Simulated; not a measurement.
# TaRu (211): surface energy and levels

The task, for TaRu: compute energy, relaxation and work function or band edges of the (211) face.

Method: DFT PBE, scalar-relativistic, plane waves, PAW.

1 further run of the same task is left out (set aside as unsound or not needed). Runs told in other sessions of the task aren't counted.

### 1 The system as given

It takes space group P4/mmm (No. 123, tetragonal). The conventional cell has a = 3.056 Å, b = 3.056 Å, c = 3.423 Å, α = 90.00°, β = 90.00°, γ = 90.00°. Around Ta (site symmetry 4/mmm) lie 8 Ru at 2.76 Å and 4 Ta at 3.06 Å. Ru (site symmetry 4/mmm) is surrounded by 8 Ta at 2.76 Å and 4 Ru at 3.06 Å.

Coordinates:

```
Ta Ru
1.0
     3.05634    0.00000    0.00000
     0.00000    3.05634    0.00000
     0.00000    0.00000    3.42260
Ta Ru
1 1
Direct
  0.50000 0.50000 0.50000
  0.00000 0.00000 0.00000
```

This cell was relaxed beforehand with the same method: volume 15.99 Å³/atom, gap on the mesh none (metal).

### 2 The bulk in the cell of the plane

Contents of input.yaml:

```yaml
crystal:
  lattice:
    - [4.5886137093, 0.0, 0.0]
    - [-0.5171399633, 5.4890028381, 0.0]
    - [-2.035736873, -1.8935991331, 1.2693572511]
  atoms:
    - { symbol: Ta, position: [0.0, 0.5, 0.0] }
    - { symbol: Ru, position: [0.0, 0.0, 0.0] }
basis:
  ecutwfc: 420
kpoints:
  mp_grid: { grid: [8, 7, 27] }
hamiltonian:
  xc: pbe
scf:
  occupations: { method: gaussian, width: 0.1 }
output:
  forces: true
  stress: true
  eigenvalues: true
```

Run with:

```console
dft run input.yaml --threads 8 --pin off --max-ram 15360MiB --backend cpu --events-out ev --progress --plain --runs-dir out
```

Log:

```text
[... 33 lines left out ...]
SCF 1 converged in 7 iterations: F = -15811.560834 eV  dr2 = 3.59e-9
SCF converged after 7 iterations
Free energy (F): -15811.560834 eV
Harris-Foulkes:  -15811.560834 eV  (|F-HF|=1.84e-9)
Internal energy: -15811.550315 eV  (E = F + TS)
E sigma→0 (E₀):  -15811.555574 eV
Entropy (-TS):   -0.010519 eV (-5.260 meV/atom)
Fermi energy:    21.139266 eV
--- Per-component energies (eV) ---
  E_band       = -179.101932
  E_kinetic    = 879.774054
  E_local      = -1943.013613  (includes V_loc(G=0)·N_el)
  E_nonlocal   = 357.226406
  E_hartree    = 652.475428
  E_xc         = -409.144640
  E_vxc        = -443.416155  (∫ρ·V_xc dr)
  E_paw        = -11857.281567  (= ΣΔE_a)
  E_vpaw       = -334.622275  (= ΣTr[D̂ρ^β])
  E_aug_tail   = -0.000020  (compensation charges beyond the density's cutoff)
  E_ewald      = -3491.586362
  E_smearing   = -0.010519  (= −TS)
  E_closure    = 0.000000  (closes the sum)
  Σ components = -15811.560834   (vs F -15811.560834, Δ=0.00e0)
--- Forces (eV/Å), atoms counted from 1 ---
  atom   1  Ta     0.00000000     0.00000000     0.00000000
  atom   2  Ru     0.00000000     0.00000000     0.00000000
  max |Σ_I F_I| component: 0.00e0 eV/Å
--- Stress (GPa, compression-positive) ---
        0.003407       0.107119       0.051499
        0.107121       0.136570      -0.081180
        0.051498      -0.081179      -0.000010
  P = ⅓ Tr σ = 0.0467 GPa (0.467 kbar)
--- Band table (eV; the first three rows and the last of 757) ---
  k-point 0: bands = ["-51.7662", "-47.2670", "-21.7661", "-21.7206", "-21.7202", "-13.6945", "-13.5539", "-13.5526", "12.5576", "15.3950", "15.6306", "18.8225", "18.8226", "19.7182", "21.5321", "22.9415", "25.4204", "25.5265", "25.5272"]
  k-point 1: bands = ["-51.7653", "-47.2658", "-21.7646", "-21.7280", "-21.7212", "-13.6966", "-13.5779", "-13.5592", "12.7489", "15.5160", "15.7571", "18.7521", "18.9131", "19.6816", "21.5444", "22.8395", "24.4805", "24.9795", "25.4350"]
  k-point 2: bands = ["-51.7626", "-47.2623", "-21.7614", "-21.7491", "-21.7240", "-13.7022", "-13.6457", "-13.5742", "13.2939", "15.8499", "16.1279", "18.5497", "19.0520", "19.6345", "21.5721", "22.6175", "22.9780", "24.0461", "25.1976"]
  k-point 756: bands = ["-51.7594", "-47.2619", "-21.7961", "-21.7453", "-21.7097", "-13.8515", "-13.6401", "-13.5616", "15.6757", "16.4461", "17.4881", "18.4254", "19.0192", "19.4202", "20.2929", "20.7167", "22.5501", "23.3015", "24.2521"]
```

Wall time 2.6 s (8 threads of Intel Xeon at 2.60GHz (Ice Lake), shared host); peak memory 0.73 GiB.

The bulk reference has the slab's in-plane cell, mesh and smearing. Its energy with the smearing taken to zero: -7905.7778 eV/atom.

### 3 The (211) slab

Planes are indexed in the bulk's conventional cell (P4/mmm (No. 123)), a = 3.056 Å, b = 3.056 Å, c = 3.423 Å, α = 90.00°, β = 90.00°, γ = 90.00°.

Cut from the relaxed bulk: a (211) slab, 8.9 Å thick as cut, with 15 Å of vacuum; its outer planes are TaRu (top) and TaRu (bottom).

The slab as cut. Its planes from the bottom up:

```tsv
plane	atoms per cell	height over the lowest (Å)
1	TaRu	0.00
2	TaRu	1.27
3	TaRu	2.54
4	TaRu	3.81
5	TaRu	5.08
6	TaRu	6.35
7	TaRu	7.62
8	TaRu	8.89
```

### 4 The slab as cut, atoms at the bulk's places

A dipole layer in the vacuum cancels the field that periodic copies would set up if the slab's two faces differ.

Contents of input.yaml:

```yaml
crystal:
  lattice:
    - [4.5886137093, 0.0, 0.0]
    - [-0.5171399633, 5.4890028381, 0.0]
    - [0.0, 0.0, 23.8855007577]
  atoms:
    - { symbol: Ta, position: [0.5174708018, 0.1550194655, 0.3139980223] }
    - { symbol: Ru, position: [0.5174708018, 0.6550194655, 0.3139980223] }
    - { symbol: Ta, position: [0.0349416036, 0.8100389309, 0.3671414445] }
    - { symbol: Ru, position: [0.0349416036, 0.3100389309, 0.3671414445] }
    - { symbol: Ta, position: [0.5524124054, 0.4650583964, 0.4202848667] }
    - { symbol: Ru, position: [0.5524124054, 0.9650583964, 0.4202848667] }
    - { symbol: Ta, position: [0.0698832072, 0.1200778619, 0.4734282889] }
    - { symbol: Ru, position: [0.0698832072, 0.6200778619, 0.4734282889] }
    - { symbol: Ta, position: [0.587354009, 0.7750973273, 0.5265717111] }
    - { symbol: Ru, position: [0.587354009, 0.2750973273, 0.5265717111] }
    - { symbol: Ta, position: [0.1048248108, 0.4301167928, 0.5797151333] }
    - { symbol: Ru, position: [0.1048248108, 0.9301167928, 0.5797151333] }
    - { symbol: Ta, position: [0.6222956126, 0.0851362582, 0.6328585555] }
    - { symbol: Ru, position: [0.6222956126, 0.5851362582, 0.6328585555] }
    - { symbol: Ta, position: [0.1397664144, 0.7401557237, 0.6860019777] }
    - { symbol: Ru, position: [0.1397664144, 0.2401557237, 0.6860019777] }
basis:
  ecutwfc: 420
kpoints:
  mp_grid: { grid: [8, 7, 1] }
hamiltonian:
  xc: pbe
scf:
  occupations: { method: gaussian, width: 0.1 }
output:
  forces: true
  eigenvalues: true
  write_density: true
  write_potential: true
  elf: true
  volumetric_format: npy
efield:
  axis: 3
  dipole_correction: true
  ramp_width: 0.04
```

Run with:

```console
dft run input.yaml --threads 8 --pin off --max-ram 15360MiB --backend cpu --events-out ev --progress --plain --runs-dir out
```

Log:

```text
Warning: RAYON_NUM_THREADS=8 ignored (pool sized by the plan → 8); use --threads N
Engine: dft, x86_64-unknown-linux-gnu
Pseudopotentials: kind: paw
Pseudopotential: Ta, paw, valence charge 13, recommended cutoff 420 eV (normal), Ta.paw
Pseudopotential: Ru, paw, valence charge 16, recommended cutoff 420 eV (normal), Ru.paw
Functional definition: PBE
  parameter kappa = 0.804
  parameter beta = 0.06672455060314922
  exchange = pbe_x(kappa = kappa, mu = beta*pi^2/3)
  correlation = pbe_c(beta = beta)
Crystal: 16 atoms, lattice volume = 601.602 Å³
Basis set: ecut = 420 eV, 11789 PW (Γ), exchange–correlation on 64×80×320 points (8 copies of the dense FFT grid, shifted against one another)
Bands: 140, of which v1, the nominal top of the filled ones, is band 116 counted from 1 (115 counted from 0)
Symmetry: 1 space group operations
k-points: 29 of 56 (time reversal used)
Non-local potential: Ta, projectors of the file, l = 0: 3, l = 1: 2, l = 2: 2, l = 3: 1
Non-local potential: Ru, projectors of the file, l = 0: 3, l = 1: 2, l = 2: 2, l = 3: 1
PAW form: soft (Blöchl's): semilocal exchange-correlation on the pseudo side does not see the compensation charge
PAW one-centre angular grid: Ta, 590 points (default); XC on 64 Gauss nodes
PAW one-centre angular grid: Ru, 590 points (default); XC on 64 Gauss nodes
Initial density: superposition of atomic densities (neutral atoms: chi_scale 0, normalization atom), corrected by the library's trained network
Initial wavefunctions: pseudopotential atomic-orbital guess
Functional: x = pbe(κ = 0.804, μ = 0.2195149727645171), c = pbe(β = 0.06672455060314922)
SCF iter   1: F=—  HF=-126483.611003 eV  |F-HF|=—  |Δ(HF+E_count)|=         —  Δρ=5.12e-3  dr2=2.45e-1  ethr=1.77e-3  p=-0.000 e·Å  D=-3.71e-12 V/Å  ΔV_dip=0.00 eV  dr2_dipole=5.46e-7  V_vac-E_F(+/−)=4.08/4.08 eV  ⟨swp⟩=8.8  Hψ=19044  notcnv=0
efield: sawtooth ramp at fractional position 0.9800 (placed from the atoms, in the widest stretch of the axis that holds none; the zero of the levels goes with the place), width 0.0400; the density the first Hamiltonian is built on has a dipole p = -0.000 e·Å; the dipole correction subtracts the counter field D = -3.71e-12 V/Å, which shifts the + side's vacuum level by +0.00 eV against the − side's; the planar-averaged density in the ramp window peaks in size at 3.8e-5 e/Å³
preconditioner: auto → LDOS  [metal: Δε(μ)=0.002 eV  Ē_g=4.071 eV  σ=0.100 eV  W_gap=0.01  n_scr=130 (ndim 8)  ℏωp=15.4 eV  f_vac=0.496  D(μ)=17.82/eV (n_scr^D=126)  β→1.0]
SCF iter   2: F=—  HF=-126483.614934 eV  |F-HF|=—  |Δ(HF+E_count)|=   3.93e-3  Δρ=4.04e-3  dr2=1.58e-1  ethr=1.06e-4  p=0.000 e·Å  D=1.54e-5 V/Å  ΔV_dip=-0.00 eV  dr2_dipole=2.90e-7  V_vac-E_F(+/−)=4.21/4.22 eV  ⟨swp⟩=2.2  Hψ=7396  notcnv=0  defer=82
SCF iter   3: F=—  HF=-126483.601212 eV  |F-HF|=—  |Δ(HF+E_count)|=   1.37e-2  Δρ=1.56e-3  dr2=2.46e-2  ethr=6.83e-5  p=-0.000 e·Å  D=-1.34e-6 V/Å  ΔV_dip=0.00 eV  dr2_dipole=1.36e-8  V_vac-E_F(+/−)=4.18/4.18 eV  ⟨swp⟩=2.0  Hψ=6096  notcnv=0  defer=82
SCF iter   4: F=—  HF=-126483.599365 eV  |F-HF|=—  |Δ(HF+E_count)|=   1.85e-3  Δρ=3.11e-4  dr2=1.16e-3  ethr=1.06e-5  p=0.000 e·Å  D=2.29e-6 V/Å  ΔV_dip=-0.00 eV  dr2_dipole=1.64e-8  V_vac-E_F(+/−)=4.20/4.20 eV  ⟨swp⟩=2.1  Hψ=4977  notcnv=0  defer=82
SCF iter   5: F=—  HF=-126483.599244 eV  |F-HF|=—  |Δ(HF+E_count)|=   1.21e-4  Δρ=1.16e-4  dr2=1.84e-4  ethr=5.01e-7  p=0.000 e·Å  D=3.36e-7 V/Å  ΔV_dip=-0.00 eV  dr2_dipole=1.48e-8  V_vac-E_F(+/−)=4.20/4.20 eV  ⟨swp⟩=2.6  Hψ=5664  notcnv=0  defer=82
SCF iter   6: F=—  HF=-126483.599279 eV  |F-HF|=—  |Δ(HF+E_count)|=   3.42e-5  Δρ=4.25e-5  dr2=2.18e-5  ethr=7.95e-8  p=0.000 e·Å  D=4.94e-7 V/Å  ΔV_dip=-0.00 eV  dr2_dipole=2.83e-11  V_vac-E_F(+/−)=4.20/4.20 eV  ⟨swp⟩=2.0  Hψ=6624  notcnv=0  defer=82
SCF iter   7: F=—  HF=-126483.599275 eV  |F-HF|=—  |Δ(HF+E_count)|=   4.07e-6  Δρ=1.80e-5  dr2=4.53e-6  ethr=9.38e-9  p=-0.000 e·Å  D=-2.52e-8 V/Å  ΔV_dip=0.00 eV  dr2_dipole=6.76e-10  V_vac-E_F(+/−)=4.20/4.20 eV  ⟨swp⟩=2.0  Hψ=5617  notcnv=0  defer=4
SCF iter   8: F=—  HF=-126483.599275 eV  |F-HF|=—  |Δ(HF+E_count)|=   8.32e-7  Δρ=9.45e-6  dr2=1.13e-6  ethr=1.95e-9  p=0.000 e·Å  D=1.18e-8 V/Å  ΔV_dip=-0.00 eV  dr2_dipole=2.21e-11  V_vac-E_F(+/−)=4.20/4.20 eV  ⟨swp⟩=2.0  Hψ=5277  notcnv=0  defer=4
SCF iter   9: F=—  HF=-126483.599276 eV  |F-HF|=—  |Δ(HF+E_count)|=   2.04e-7  Δρ=3.57e-6  dr2=1.62e-7  ethr=4.86e-10  p=-0.000 e·Å  D=-1.01e-7 V/Å  ΔV_dip=0.00 eV  dr2_dipole=4.54e-11  V_vac-E_F(+/−)=4.20/4.20 eV  ⟨swp⟩=2.0  Hψ=5302  notcnv=0  defer=4
SCF iter  10: F=-126483.599276 eV  HF=-126483.599276 eV  |F-HF|=1.84e-8  |Δ(HF+E_count)|=   2.55e-8  Δρ=1.63e-6  dr2=3.52e-8  ethr=4.31e-11  p=-0.000 e·Å  D=-1.33e-8 V/Å  ΔV_dip=0.00 eV  dr2_dipole=1.51e-12  V_vac-E_F(+/−)=4.20/4.20 eV  ⟨swp⟩=19.9  Hψ=35291  notcnv=0
SCF 1 converged in 10 iterations: F = -126483.599276 eV  dr2 = 3.52e-8
WARN: The output density's exchange-correlation potential varies sharply where the density is thin. Do not read a vacuum level from v_tot or v_xc, or from such a field of the output density. On a cell that repeats whose density bears no net charge and no dipole along the vacuum's axis use v_es (v_loc + v_h of the components); under efield.dipole_correction with no amplitude use v_es + v_field, which holds any external_charges[].barrier, or the levels of the report's work_function block, which leave it out; under a non-zero efield.amplitude the vacuum is tilted and has no level; on a cell that repeats and bears such a dipole with no correction it is tilted too, and efield.dipole_correction with no amplitude gives each side of its ramp a level where efield: is served; in a cell that repeats whose density bears a net charge (total_charge, or a fill off its count) it is curved and has none; of a slab under crystal.periodic whose density bears no net charge use v_es, which has a level on each side, short of where the two are joined; of another it falls or rises all the way out and has none; of a slab beside external_charges read slab_vacuum_level instead, which it has where they leave it neutral. The grid or the basis barely resolves most such structure, and the values can differ between equally converged runs; as a rule a tighter scf.convergence.dr2_threshold does not remove it. Where the density itself ripples (under the LDA too) a higher basis.ecutwfc lessens it. The files hold the spikes' plane waves up to the density's cutoff. Files: v_tot_of_output_density and the like, and their columns of v_z.tsv (output.write_potential); v_xc_of_output_density and the like, and their columns of v_comp_z.tsv (output.write_potential_components). Measured: with its Gaussian average of σ = 0.25 Å subtracted twice, the exchange-correlation potential is over 0.1 eV at 1270 of the grid points where the equally averaged density (valence and model cores) is under 1e-3 e/Å³, and 0.622 eV at the most among them, at an averaged density of 8.0e-8 e/Å³. See output.write_potential in the manual, Limitations
SCF converged after 10 iterations
Free energy (F): -126483.599276 eV
Harris-Foulkes:  -126483.599276 eV  (|F-HF|=1.84e-8)
Internal energy: -126483.507087 eV  (E = F + TS)
E sigma→0 (E₀):  -126483.553181 eV
Entropy (-TS):   -0.092189 eV (-5.762 meV/atom)
Fermi energy:    6.611080 eV
Dipole field:    D = 0.000001 V/Å  (p = 0.000003 e·Å, saw-weighted, corrected)
Work function:   Φ+ = 4.2018 eV   Φ− = 4.2018 eV
Levels:          The Fermi level and band energies are counted from a zero that moves with the ramp; work functions are not
--- Per-component energies (eV) ---
  E_band       = -4756.587375
  E_kinetic    = 7013.227131
  E_local      = -270532.812809  (includes V_loc(G=0)·N_el)
  E_nonlocal   = 2862.213965
  E_hartree    = 131051.119268
  E_xc         = -3256.473180
  E_vxc        = -3524.662800  (∫ρ·V_xc dr)
  E_paw        = -94857.821977  (= ΣΔE_a)
  E_vpaw       = -2676.786359  (= ΣTr[D̂ρ^β])
  E_aug_tail   = -0.000226  (compensation charges beyond the density's cutoff)
  E_efield     = 0.000000  (sawtooth field / dipole correction)
  E_vefield    = 0.000000  (∫n·V_field dr)
  E_ewald      = 101237.040741
  E_smearing   = -0.092189  (= −TS)
  E_closure    = -0.000000  (closes the sum)
  Σ components = -126483.599276   (vs F -126483.599276, Δ=0.00e0)
--- Forces (eV/Å), atoms counted from 1 ---
  atom   1  Ta     0.27974546    -0.34499710     1.18847314
  atom   2  Ru     0.11417737     0.30848551     1.99867799
  atom   3  Ta     0.00217426    -0.25967886    -1.62123449
  atom   4  Ru    -0.07222263    -0.71230215    -0.41853760
  atom   5  Ta    -0.16168406     0.28089319    -0.86821947
  atom   6  Ru    -0.03934269     0.27303946    -0.37509647
  atom   7  Ta    -0.06688413     0.23686560    -0.25201695
  atom   8  Ru    -0.07301161     0.23966809    -0.11026890
  atom   9  Ta     0.06688366    -0.23686526     0.25201816
  atom  10  Ru     0.07301110    -0.23966808     0.11027042
  atom  11  Ta     0.16168553    -0.28089162     0.86821823
  atom  12  Ru     0.03934358    -0.27304023     0.37509570
  atom  13  Ta    -0.00217736     0.25967623     1.62123422
  atom  14  Ru     0.07222199     0.71230265     0.41854057
  atom  15  Ta    -0.27974234     0.34499398    -1.18847233
  atom  16  Ru    -0.11417681    -0.30848304    -1.99868391
  max |Σ_I F_I| component: 1.69e-6 eV/Å
--- Band table (eV; the first three rows and the last of 29) ---
  k-point 0: bands = ["-66.2898", "-66.2884", "-66.2465", "-66.2399", "-66.0566", "-66.0566", "-65.5864", "-65.5864", "-62.0942", "-62.0942", "-61.8403", "-61.8390", "-61.8202", "-61.8199", "-61.7631", "-61.7528", "-36.3828", "-36.3468", "-36.3442", "-36.3402", "-36.3286", "-36.3174", "-36.2861", "-36.2738", "-36.2633", "-36.2619", "-36.2432", "-36.2365", "-36.1305", "-36.1304", "-36.0896", "-36.0884", "-35.9959", "-35.9950", "-35.6790", "-35.6790", "-35.5888", "-35.5888", "-35.5586", "-35.5586", "-28.7013", "-28.7000", "-28.5412", "-28.5404", "-28.4663", "-28.4581", "-28.4542", "-28.4328", "-28.3965", "-28.3925", "-28.3390", "-28.3361", "-28.3213", "-28.2833", "-28.2811", "-28.2637", "-28.2603", "-28.2540", "-28.2252", "-28.1928", "-28.1534", "-28.1515", "-28.1195", "-28.1010", "-1.5061", "-0.3050", "1.0090", "1.0661", "1.1832", "1.3901", "1.4437", "1.8913", "1.9321", "1.9661", "2.1991", "2.2738", "2.3585", "2.4820", "2.5262", "2.6447", "2.8070", "3.0496", "3.1334", "3.2428", "3.2768", "3.2833", "3.3865", "3.3920", "3.4846", "3.6178", "3.8153", "3.8362", "3.8748", "3.8901", "4.0162", "4.1391", "4.2187", "4.3349", "4.3802", "4.3891", "4.4267", "4.5906", "4.7380", "4.9111", "5.0105", "5.0827", "5.2535", "5.3530", "5.4550", "5.5944", "5.8213", "6.5196", "6.6697", "6.7539", "6.8441", "6.9569", "6.9582", "7.0884", "7.1225", "7.1673", "7.2165", "7.3887", "7.4123", "7.6080", "7.6900", "7.7060", "7.7704", "7.9203", "8.0796", "8.1697", "8.2379", "8.2667", "8.2945", "8.4493", "8.5448", "8.6832", "8.7612", "8.9536", "8.9757", "8.9757"]
[... 3 lines left out ...]
```

Run time: 39 s. Hardware: 8 threads of Intel Xeon at 2.60GHz (Ice Lake), shared host; peak memory 4 GiB.

From the log: work function 4.20 eV.

Plane-averaged electrostatic potential energy of an electron across the slab, counted from the Fermi level:

z (Å), V (eV) and a bar:
```
     1.79       4.20 ##############################
     2.09       4.20 ##############################
     2.69       4.20 ##############################
     2.99       4.20 ##############################
     3.58       4.20 ##############################
     3.88       4.19 ##############################
     4.18       4.19 ##############################
     4.78       4.14 ##############################
     5.08       4.08 ##############################
     5.37       3.96 ##############################
     5.97       3.25 ############################
     6.27       2.31 ###########################
     6.87      -3.78 #################
     7.17      -9.14 ########
     7.46     -12.56 ##
     8.06     -10.84 #####
     8.36     -11.58 ####
     8.96     -13.25 #
     9.26     -11.47 ####
     9.55     -11.52 ####
    10.15     -13.74 
    10.45     -11.93 ###
    11.05     -12.94 ##
    11.35     -13.93 
    11.64     -12.42 ###
    12.24     -12.42 ###
    12.54     -13.93 
    12.84     -12.94 ##
    13.44     -11.93 ###
    13.73     -13.74 
    14.33     -11.52 ####
    14.63     -11.47 ####
    14.93     -13.25 #
    15.53     -11.58 ####
    15.82     -10.84 #####
    16.42     -12.56 ##
    16.72      -9.14 ########
    17.02      -3.78 #################
    17.62       2.31 ###########################
    17.91       3.25 ############################
    18.51       3.96 ##############################
    18.81       4.08 ##############################
    19.11       4.14 ##############################
    19.71       4.19 ##############################
    20.00       4.19 ##############################
    20.30       4.20 ##############################
    20.90       4.20 ##############################
    21.20       4.20 ##############################
    21.80       4.20 ##############################
    22.09       4.20 ##############################
```

Density in a lattice plane of the grid's cell (edges 5.51 and 23.89 Å, at 0.035 of the third edge), which holds Ta and Ru.

Values in e/Å³, 12 rows by 6 columns:
```
0.00 0.00 0.00 0.00 0.00 0.00
0.00 0.00 0.00 0.00 0.00 0.00
0.04 0.05 0.05 0.04 0.04 0.04
0.27 2.41 1.34 0.25 1.96 1.18
5.91 0.34 3.27 3.92 0.32 4.58
0.90 2.33 0.29 0.99 2.82 0.31
0.25 0.35 0.40 0.26 0.34 0.34
0.23 0.41 1.63 0.23 0.31 1.41
0.01 0.01 0.01 0.01 0.01 0.01
0.00 0.00 0.00 0.00 0.00 0.00
0.00 0.00 0.00 0.00 0.00 0.00
0.00 0.00 0.00 0.00 0.00 0.00
```
Columns run along the first of these edges and rows up along the second, over one cell in 6 and 12 even steps from the bottom left corner. Atoms in the plane (fractional): Ta at (0.81, 0.37), Ru at (0.31, 0.37).

ELF in the same plane.

Ten even steps from ' ' (0.00) to '@' (0.72):
```
            
            
            
..    ..    
**..::##....
++##**==@@%%
++--==++--::
##==%%@@==**
++++==++==--
++@@====##==
++@@--==%%==
--==**--::##
--++@@==++%%
==**--::::::
......    ..
            
            
            
            
            
```
Columns run along the first of these edges and rows up along the second, over one cell in 6 and 20 even steps from the bottom left corner. Atoms in the plane (fractional): Ta at (0.81, 0.37), Ru at (0.31, 0.37).

Both are smooth fields of the valence electrons: close to the nuclei they are not physical.

Maxima of ELF outside the ion cores: 0.64 outside the outer layer, 1.9 Å from Ta; 0.59 between the atoms, 1.7 Å from Ru.

(Continued in part 2 of 2.)
